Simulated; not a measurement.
Write the native input for the program that does the following.

* Task: band structure
* Functional: PBEsol
* Potentials or basis: built-in PAW
* Cutoff: 420 eV (not typed: the program's choice for these potentials)
* k mesh: 9 × 9 × 9
* Occupations: fermi-dirac, width 0.05 eV
* Spin: no spin polarisation
* Path: [["G", "X", "W", "K", "G", "L", "U", "W", "L", "K"], ["U", "X"]]
* Points for each segment of the path: 14

Crystal: YN.

```
Y N
1.0
     0.00000    2.64799    2.64799
     2.64799    0.00000    2.64799
     2.64799    2.64799    0.00000
Y N
1 1
Direct
  0.00000 0.00000 0.00000
  0.25000 0.25000 0.25000
```

The cell comes from a database or a generator and needn't be the stable form of this composition.

The input as run:

input.yaml

```yaml
crystal:
  lattice:
    - [0.0, 2.647993, 2.647993]
    - [2.647993, 0.0, 2.647993]
    - [2.647993, 2.647993, 0.0]
  atoms:
    - { symbol: "Y", position: [0.0, 0.0, 0.0] }
    - { symbol: "N", position: [0.25, 0.25, 0.25] }
hamiltonian:
  xc: pbesol
  pseudopotentials: { kind: paw }
kpoints:
  mp_grid: { grid: [9, 9, 9] }
  band_path:
    path:
      - [[0.0, 0.0, 0.0], [0.5, 0.0, 0.5], [0.5, 0.25, 0.75], [0.375, 0.375, 0.75], [0.0, 0.0, 0.0], [0.5, 0.5, 0.5], [0.625, 0.25, 0.625], [0.5, 0.25, 0.75], [0.5, 0.5, 0.5], [0.375, 0.375, 0.75]]
      - [[0.625, 0.25, 0.625], [0.5, 0.0, 0.5]]
    npoints: 14
scf:
  occupations: { method: fermi_dirac, width: 0.05 }
  n_extra_bands: 6
output:
  forces: true
  stress: true
  eigenvalues: true
  fatbands: false
```

Potentials or basis: built-in PAW.

Launch:

```sh
$ dft run input.yaml --threads 2 --pin off --max-ram 5632MiB --backend cpu --events-out ev --progress --plain --runs-dir out
```

Results of the run:

| Item | Value |
| --- | --- |
| Pressure | -4.4 GPa |
| Band gap on the k mesh | 2.00 eV, indirect (least direct gap 2.25 eV) |
| Band gap along the path | 1.93 eV, indirect (least direct gap 2.12 eV) |

Caveat: the k mesh misses the band edges, so the gap on the mesh is wider than the one along the path; the PAW data sets come from PBE, with cores solved anew for the run's functional, which leaves a small shift of forces and pressure.

It took 2.9 s on 2 threads of Arm Neoverse V1 (shared host), peak memory 0.29 GiB.
